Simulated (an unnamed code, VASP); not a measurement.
**Zn26S27 (V_Zn): VASP beside the unnamed code**

One calculation is typed for both programs; each brings its own data sets. How far apart do they land? The cell is taken from a series of runs on this material, whose earlier steps may have relaxed, scaled, displaced or heated it; both programs get it as it stands.

Main program and level: unnamed code; plane waves, with VASP 6.6.1 beside it; r2SCAN.

## Step 1: The structure

The cell holds 53 atoms: 26 Zn and 27 S. Its edges and angles: a = 11.092 Å, b = 11.092 Å, c = 11.092 Å, α = 60.0°, β = 60.0°, γ = 60.0°. It derives from ZnS (ZnS (F-43m)). Nearest the centre at fractional (0.667, 0.333, 0.667): S37 at 1.99 Å, S40 at 2.12 Å, S38 at 2.12 Å, S46 at 2.12 Å, Zn23 at 3.58 Å, Zn15 at 3.58 Å, Zn21 at 3.58 Å, Zn25 at 3.62 Å.

Structure file:

```xyz
53
Lattice="0.0000 7.8429 7.8429 7.8429 0.0000 7.8429 7.8429 7.8429 0.0000" Properties=species:S:1:pos:R:3 pbc="T T T"
Zn    7.8433   15.6738    7.8419
Zn    2.6313   10.4616    7.8418
Zn    5.2787   13.0200    7.8842
Zn    2.6073    0.0062    2.6064
Zn    5.2771   10.5054   10.4016
Zn    7.7907   13.0299   10.4096
Zn    5.2265    0.0026    5.2268
Zn    7.8428   10.4627   13.0547
Zn   10.4502    5.2275    5.2299
Zn    7.8427   10.4620    2.6302
Zn   10.4649    5.2421   10.4623
Zn    5.2222    7.8421    2.6294
Zn   10.4016   10.5074    5.2760
Zn    5.2225    5.2518    5.2204
Zn    7.7721    7.9305    5.3079
Zn   13.0550   10.4632    7.8421
Zn    7.8421    5.2513    7.8420
Zn   10.4018    7.8975    7.8833
Zn    7.8884   13.0210    5.2757
Zn    2.6320    7.8429    5.2202
Zn    5.3107   10.3931    5.3079
Zn   10.4104   13.0301    7.7864
Zn    5.3092    7.9301    7.7709
Zn    5.2296    5.2275   10.4488
Zn    7.8847    7.8972   10.4014
Zn   10.4103   10.4107   10.4091
S     3.9263    3.9178    3.9248
S     6.5629    6.5575    3.9355
S     9.1548    9.1534    3.9349
S     6.5373    3.9314    6.5363
S     9.1535    6.5561    6.5325
S    11.7571    9.1549    6.5331
S     9.1543    3.9312    9.1528
S    11.7699    6.5462    9.1375
S    14.3808    9.1573    9.1522
S     3.9376    6.5577    6.5608
S     6.6924    9.3120    6.6918
S     9.0680   11.6873    6.6249
S     6.5330    6.5562    9.1532
S     9.0689    9.2439    9.0687
S    11.7556   11.7755    9.1538
S     9.1407    6.5467   11.7675
S    11.7810    9.1831   11.7784
S    14.3769   11.7747   11.7773
S     3.9359    9.1529    9.1539
S     6.6253   11.6875    9.0689
S     9.1557   14.3749    9.1540
S     6.5338    9.1538   11.7574
S     9.1556   11.7749   11.7558
S    11.7650   14.3844   11.7647
S     9.1541    9.1569   14.3792
S    11.7789   11.7735   14.3756
S    14.3781   14.3757   14.3761
```

## Step 2: VASP: single point, r2SCAN

A single point takes one fixed geometry, so differences don't come from the geometry; what else differs is listed under the comparison.

Lines of VASP's logs that name or quote its potential files are left out.

INCAR

```
SYSTEM = Zn26S27
PREC = Accurate
ENCUT = 440
EDIFF = 1E-06
NELM = 120
ISMEAR = -1
SIGMA = 0.01
LREAL = Auto
ALGO = Normal
METAGGA = R2SCAN
LASPH = .TRUE.
NBANDS = 280
LORBIT = 11
LWAVE = .FALSE.
LCHARG = .FALSE.
ISIF = 2
ISYM = 0
GGA_COMPAT = .FALSE.
LMIXTAU = .TRUE.
KPAR = 4
```

POSCAR

```
Zn26S27
1.0
    0.0000000000      7.8429191667      7.8429191667
    7.8429191667      0.0000000000      7.8429191667
    7.8429191667      7.8429191667      0.0000000000
Zn S
26 27
Direct
    0.9991485240      0.0007263683      0.9993197151
    0.9991294935      0.0007315180      0.3347677208
    0.9961567398      0.0091129908      0.6639362890
    0.0003399631      0.3319892465      0.0004543375
    0.9964369557      0.3298070151      0.3430404457
    0.9976423059      0.3296245031      0.6637125878
    0.0001849953      0.6662543579      0.0001434230
    0.9992817043      0.6652355454      0.3347492308
    0.0004563771      0.6663689829      0.6660726847
    0.3346659846      0.0006935047      0.9992799063
    0.3340264087      0.9999519251      0.3343558599
    0.3346542647      0.0006027834      0.6652399477
    0.3431040319      0.3296090130      0.9966315187
    0.3346759209      0.3309444178      0.3349410131
    0.3484855674      0.3282869914      0.6626802615
    0.3347135420      0.6651859002      0.9993774935
    0.3347677879      0.6651102026      0.3347865838
    0.3429260350      0.6622253633      0.6640375763
    0.6635524032      0.0091191010      0.9966759454
    0.6649957612      0.0005946105      0.3349956315
    0.6624046878      0.0143747909      0.6627547551
    0.6634040819      0.3293890119      0.9979743590
    0.6624968412      0.3283244553      0.3486192862
    0.6660006654      0.6662635404      0.0005285711
    0.6639105709      0.6623100518      0.3430155159
    0.6636229831      0.6635717869      0.6637758097
    0.2496702360      0.2507572507      0.2498617907
    0.2505519715      0.2512416016      0.5855506139
    0.2507652470      0.2509459057      0.9163230019
    0.2505715722      0.5828335271      0.2506929188
    0.2508656382      0.5820523019      0.5850539905
    0.2506067964      0.5823923549      0.9166753694
    0.2505306786      0.9164889988      0.2507152679
    0.2495101417      0.9155560433      0.5851482960
    0.2504597733      0.9164758852      0.9171308566
    0.5852905098      0.2512291440      0.2508349899
    0.5936176379      0.2596072015      0.5936962777
    0.5893366598      0.2553582847      0.9008380002
    0.5850130775      0.5820555731      0.2509232412
    0.5893036282      0.5669855552      0.5893317413
    0.5848399702      0.5823035841      0.9165791950
    0.5848259147      0.9155718459      0.2499057932
    0.5852699489      0.9165165445      0.5856044536
    0.5849321376      0.9167196910      0.9163899349
    0.9161661821      0.2509828870      0.2508626905
    0.9008818770      0.2554323928      0.5893112082
    0.9163136908      0.2508536350      0.9165361393
    0.9165892594      0.5825242897      0.2505536502
    0.9164409369      0.5824670025      0.5848994038
    0.9170136216      0.5830265270      0.9170464378
    0.9168818697      0.9165231718      0.2506540077
    0.9161218678      0.9168170213      0.5850401910
    0.9163503696      0.9166543798      0.9166045759
```

KPOINTS

```
Points of the shifted mesh
8
Reciprocal
 0.2500000000  0.2500000000  0.2500000000 1
 0.2500000000  0.2500000000  0.7500000000 1
 0.2500000000  0.7500000000  0.2500000000 1
 0.2500000000  0.7500000000  0.7500000000 1
 0.7500000000  0.2500000000  0.2500000000 1
 0.7500000000  0.2500000000  0.7500000000 1
 0.7500000000  0.7500000000  0.2500000000 1
 0.7500000000  0.7500000000  0.7500000000 1
```

Potentials, in the order of the species: Zn and S (PBE family, release 64).

Started as:

```bash
$ mpirun -np 8 vasp_std
```

Numbers of over 12 decimals in the logs are rounded to 6 here.

What it wrote:

```text
[banner, memory and clock lines left out]
running    8 mpi-ranks, on    1 nodes
[...]
|                                                                             |
|           W    W    AA    RRRRR   N    N  II  N    N   GGGG   !!!           |
|           W    W   A  A   R    R  NN   N  II  NN   N  G    G  !!!           |
|           W    W  A    A  R    R  N N  N  II  N N  N  G       !!!           |
|           W WW W  AAAAAA  RRRRR   N  N N  II  N  N N  G  GGG   !            |
|           WW  WW  A    A  R   R   N   NN  II  N   NN  G    G                |
|           W    W  A    A  R    R  N    N  II  N    N   GGGG   !!!           |
|                                                                             |
|     For optimal performance we recommend to set                             |
|       NCORE = 2 up to number-of-cores-per-socket                            |
|     NCORE specifies how many cores store one orbital (NPAR=cpu/NCORE).      |
|     This setting can greatly improve the performance of VASP for DFT.       |
[...]
|               ----> ADVICE to this user running VASP <----                  |
|                                                                             |
|     You enforced a specific xc type in the INCAR file but a different       |
|     [... a line on the potential file left out ...]
|     I HOPE YOU KNOW WHAT YOU ARE DOING!                                     |
|                                                                             |

 LDA part: xc-table for (None), standard interpolation
 POSCAR, INCAR and KPOINTS ok, starting setup
[...]
entering main loop
       N       E                     dE             d eps       ncg     rms          rms(c)
DAV:   1     0.438539271272E+04    0.43854E+04   -0.18897E+05  4480   0.192E+03
DAV:   2     0.396542623262E+03   -0.39889E+04   -0.38603E+04  4480   0.504E+02
DAV:   3    -0.490807115154E+03   -0.88735E+03   -0.84997E+03  4736   0.202E+02
DAV:   4    -0.572786098290E+03   -0.81979E+02   -0.81003E+02  5080   0.636E+01
[...]
DAV:  22    -0.494197769702E+03    0.95194E-05   -0.13889E-06  2976   0.673E-03    0.499E-03
DAV:  23    -0.494197767742E+03    0.19604E-05   -0.51495E-07  2568   0.423E-03    0.280E-03
DAV:  24    -0.494197767953E+03   -0.21178E-06   -0.25460E-07  2480   0.208E-03
   1 F= -.49419777E+03 E0= -.49419239E+03  d E =-.107635E-01
```

From OUTCAR (step 2):

```text
  Total       40.5757076     40.5787988     40.5888342      2.2679502      2.2060339      2.2083465
  in kB       67.3772797     67.3824126     67.3990767      3.7660049      3.6631909      3.6670310
  external PRESSURE =      67.3862563 kB  Pullay stress =       0.0000000 kB

 POSITION                                       TOTAL-FORCE (eV/Angst)
 -----------------------------------------------------------------------------------
      7.84328     15.67382      7.84194         0.011617      0.064279      0.014592
      2.63129     10.46165      7.84183        -0.016524      0.023289     -0.004877
      5.27867     13.01998      7.88425        -0.011242      0.077178     -0.037547
      2.60733      0.00623      2.60643         0.008347     -0.028539      0.009764
      5.27709     10.50541     10.40162        -0.014478     -0.067756      0.078078
      7.79066     13.02987     10.40965         0.056699      0.038159      0.039498
      5.22650      0.00258      5.22683         0.019807     -0.016243      0.020723
      7.84280     10.46270     13.05467         0.039213      0.016162      0.040911
     10.45023      5.22753      5.22986         0.038228      0.017704     -0.012675
      7.84271     10.46203      2.63020        -0.005649      0.023228     -0.017511
     10.46487      5.24207     10.46228         0.008368      0.035288      0.002061
      5.22215      7.84209      2.62939         0.033168      0.062269     -0.015771
     10.40160     10.50744      5.27603         0.082033     -0.073235     -0.016102
      5.22249      5.25175      5.22041         0.037908      0.001073      0.036017
[...]
-----------------------------------------------------------------------------------
    total drift:                                0.014157      0.070870      0.004107

  FREE ENERGIE OF THE ION-ELECTRON SYSTEM (eV)
  ---------------------------------------------------
  free  energy   TOTEN  =      -494.1977679533 eV

  energy  without entropy=     -494.1870044716  energy(sigma->0) =     -494.19238621

[... 2 further parts left out ...]
```

The PAW data sets were made with PBE, which is usual practice but a small mismatch for other functionals.

## Step 3: unnamed code: single point, r2SCAN

The unnamed code runs on its PAW soft_1 files.

The same cell, functional, mesh and smearing now go to the unnamed code.

input.yaml

```yaml
crystal:
  checkpoint: "../qm1_M1.relax_smeared.run"
  host: checkpoint
basis:
  ecutwfc: 500
  xc_grid: 2
hamiltonian:
  xc: r2scan
  pseudopotentials: { kind: paw, paw: { folder: soft_1 } }
kpoints:
  mp_grid: { grid: [2, 2, 2], shift: [0.5, 0.5, 0.5] }
scf:
  occupations: { method: fermi_dirac, width: 0.01 }
  max_iter: 60
output:
  forces: true
  eigenvalues: true
  charged_corrections: { defect_position: [0.666667, 0.333333, 0.666667] }
checkpoint:
  read: "../qm1_M1.relax_smeared.run"
  write: "../qm1_M1.point_neutral.run"
  compress: false
  write_wavefunctions: false
  write_every: 100000
```

Started as:

```bash
$ dft run input.yaml --threads 4 --pin off --max-ram 15073MiB --backend cpu --events-out ev --progress --plain --runs-dir out
```

What it wrote:

```text
Warning: checkpoint.read: spin treatment differs: saved collinear, current unpolarized; the saved charge density seeds this run and the saved magnetisation is not carried: this deck is unpolarised; the saved density holds an absolute magnetisation of 1.1e0 μB; saved orbitals and DFT+U occupations are not carried; the saved kinetic-energy density and PAW projector densities are carried summed over spin
checkpoint.read: the saved state was converged at a total charge of -1 e, and this run's is 0 e: a saved density that it takes is scaled to its electron count
crystal.checkpoint: the structure is that of <dir>, a `relax` run, at its step 6: its result, under r2scan at a charge of -1 e; 53 atoms read, 0 with a starting moment; this deck's charge is 0 e; crystal.structure_sha256 for this input is
Engine: dft, aarch64-unknown-linux-gnu
Pseudopotentials: kind: paw
Pseudopotential: Zn, paw, valence charge 12, recommended cutoff 500 eV (meta_gga), soft_1/Zn.paw
Pseudopotential: S, paw, valence charge 6, recommended cutoff 500 eV (meta_gga), soft_1/S.paw
Functional definition: r2SCAN
  parameter k0 = 0.174
  parameter k1 = 0.065
  parameter a1 = 4.9479
  exchange = r2scan_x(k0 = k0, k1 = k1, a1 = a1)
  correlation = r2scan_c
Crystal: 53 atoms, lattice volume = 964.858 Å³
Basis set: ecut = 500 eV, 24357 PW (Γ), exchange–correlation on 162×162×162 points (8 copies of the dense FFT grid, shifted against one another)
Bands: 290, of which v1, the nominal top of the filled ones, is band 237 counted from 1 (236 counted from 0)
Symmetry: 1 space group operations
Space group: P1 (ITA 1), of the structure as read, at distance tolerance 9.9e-5 Å
k-points: 4 of 8 (time reversal used)
Non-local potential: Zn, projectors of the file, l = 0: 2, l = 1: 2, l = 2: 3, l = 3: 1
Non-local potential: S, projectors of the file, l = 0: 2, l = 1: 2, l = 2: 1
PAW form: soft (Blöchl's): semilocal exchange-correlation on the pseudo side does not see the compensation charge
PAW frozen core: Zn, regenerated for the run's functional (the file was generated under x = pbe(κ = 0.804, μ = 0.219515), c = pbe(β = 0.066725))
PAW frozen core: S, regenerated for the run's functional (the file was generated under x = pbe(κ = 0.804, μ = 0.219515), c = pbe(β = 0.066725))
PAW one-centre angular grid: Zn, 590 points (default); XC on 160 Gauss nodes
PAW one-centre angular grid: S, 302 points (default); XC on 160 Gauss nodes
Initial density: read from a saved state, or passed on in memory by an earlier SCF of this step, an earlier step, the calling program or the single point that the run made first
Initial wavefunctions: pseudopotential atomic-orbital guess
Functional: x = r2scan, c = r2scan; τ floored in thin density (d = 2e-4 eV/Å³)
iter 1 solved again at ethr=2.57e-4 eV; its pass at ethr=3.10e-3 eV (dr2=1.22e0 eV) is discarded
SCF iter   1: F=—  HF=-110971.556293 eV  |F-HF|=—  |Δ(HF+E_count)|=         —  Δρ=1.13e-2  dr2=1.24e0  dr2_τ=1.46e-2  ethr=2.57e-4  ⟨swp⟩=12.0  Hψ=9241  notcnv=0  defer=11
preconditioner: auto → LDOS  [insulator: Δε(μ)=0.036 eV  Ē_g=11.722 eV  σ=0.010 eV  W_gap=0.55  n_scr=258 (ndim 8)  ℏωp=26.0 eV  f_vac=0.013  D(μ)=40.17/eV (n_scr^D=330)  ε∞_Penn≈5.9  β→1.0]
SCF iter   2: F=—  HF=-110971.355126 eV  |F-HF|=—  |Δ(HF+E_count)|=   2.01e-1  Δρ=6.82e-3  dr2=4.48e-1  dr2_τ=2.72e-3  ethr=2.57e-4  ⟨swp⟩=4.0  Hψ=2261  notcnv=0  defer=142
SCF iter   3: F=—  HF=-110971.324428 eV  |F-HF|=—  |Δ(HF+E_count)|=   3.07e-2  Δρ=4.81e-3  dr2=3.05e-1  dr2_τ=1.11e-3  ethr=9.45e-5  ⟨swp⟩=2.0  Hψ=1927  notcnv=0  defer=188
SCF iter   4: F=—  HF=-110971.286005 eV  |F-HF|=—  |Δ(HF+E_count)|=   3.84e-2  Δρ=2.69e-3  dr2=1.71e-1  dr2_τ=4.16e-4  ethr=6.44e-5  ⟨swp⟩=2.2  Hψ=1851  notcnv=0  defer=124
automatic band count: iteration 4 solves 274 bands in place of 290: the levels show a gap, and the empty bands left out lie too high to hold charge; the band table lists the bands solved (type scf.n_extra_bands for more)
SCF iter   5: F=—  HF=-110971.273924 eV  |F-HF|=—  |Δ(HF+E_count)|=   1.21e-2  Δρ=1.85e-3  dr2=8.34e-2  dr2_τ=2.06e-4  ethr=3.60e-5  ⟨swp⟩=2.2  Hψ=1141  notcnv=0  defer=124
SCF iter   6: F=—  HF=-110971.267948 eV  |F-HF|=—  |Δ(HF+E_count)|=   5.98e-3  Δρ=1.21e-3  dr2=3.65e-2  dr2_τ=1.10e-4  ethr=1.76e-5  ⟨swp⟩=3.5  Hψ=1749  notcnv=0  defer=124
SCF iter   7: F=—  HF=-110971.263824 eV  |F-HF|=—  |Δ(HF+E_count)|=   4.12e-3  Δρ=7.37e-4  dr2=1.18e-2  dr2_τ=3.12e-5  ethr=7.70e-6  ⟨swp⟩=3.0  Hψ=1813  notcnv=0  defer=124
SCF iter   8: F=—  HF=-110971.262551 eV  |F-HF|=—  |Δ(HF+E_count)|=   1.27e-3  Δρ=4.60e-4  dr2=6.30e-3  dr2_τ=1.35e-5  ethr=2.49e-6  ⟨swp⟩=2.2  Hψ=1828  notcnv=0  defer=124
SCF iter   9: F=—  HF=-110971.261593 eV  |F-HF|=—  |Δ(HF+E_count)|=   9.58e-4  Δρ=2.58e-4  dr2=1.68e-3  dr2_τ=8.24e-6  ethr=1.33e-6  ⟨swp⟩=2.0  Hψ=1223  notcnv=0  defer=124
[...]
k-point 1: bands = [... 233 lower, 5.9662, 6.0534, 6.1646, 6.3930, 6.4409, 10.3858, 10.9315, 10.9963, ... 33 higher]
  k-point 2: bands = [... 233 lower, 5.9658, 6.0539, 6.1644, 6.3931, 6.4402, 10.3859, 10.9317, 10.9959, ... 33 higher]
  k-point 3: bands = [... 233 lower, 5.9659, 6.0537, 6.1644, 6.3931, 6.4403, 10.3859, 10.9316, 10.9961, ... 33 higher]
```

Wall time 3 min (4 threads of Arm Neoverse V2, shared host); peak memory 6.1 GiB.

## Step 4: Side by side

Known differences besides the potentials themselves: VASP keeps PBE cores, the unnamed code makes them for the functional; the cutoff is 500 eV in the unnamed code and 440 eV in VASP (PREC = Accurate, projectors in real space). Total energies have different zeros and are not compared.

Forces on 10 of the 53 atoms, those with the largest forces and the largest differences (eV/Å; atoms numbered as in POSCAR):

```
atom        unnamed x, y, z           VASP x, y, z
 Zn4   0.026, -0.010, 0.027   0.008, -0.029, 0.010
 Zn5  -0.016, -0.066, 0.068  -0.014, -0.068, 0.078
 Zn7    0.009, 0.010, 0.010   0.020, -0.016, 0.021
Zn11    0.006, 0.006, 0.005    0.008, 0.035, 0.002
Zn13  0.070, -0.071, -0.017  0.082, -0.073, -0.016
Zn19  -0.071, 0.070, -0.017  -0.046, 0.078, -0.014
Zn22    0.039, 0.039, 0.076    0.042, 0.036, 0.069
 S38  -0.066, -0.065, 0.139  -0.075, -0.075, 0.145
 S40  -0.063, 0.141, -0.067  -0.072, 0.146, -0.076
 S46  0.142, -0.063, -0.067  0.148, -0.072, -0.075
```

The forces differ by 8.7 meV/Å r.m.s., which is 20.8 % of the r.m.s. force of 0.042 eV/Å (both taken over all components).

## Step 5: Results

| Item | Value |
| --- | --- |
| r.m.s. force difference (single point, r2SCAN) | 8.7 meV/Å |

The r.m.s. force difference is 8.7 meV/Å (single point, r2SCAN), within the 12 meV/Å picked in this series as the mark of a large difference. How closely two codes agree says nothing of how well the functional describes the real material.

[Lines on the potential files, build, host, timing and source positions are cut from VASP's logs without a mark.]

[Logs are printed without paths, hosts, clocks, repeated set-up lines and the standing remarks that a program may print on its own settings, such as how far it seeks lower states.]

[Hosts, paths, dates, database ids (printed as entryN), source tags and the programs' standing remarks are cut or masked in the printed files.]

[VASP runs that did not converge can be left out without a line of their own.]
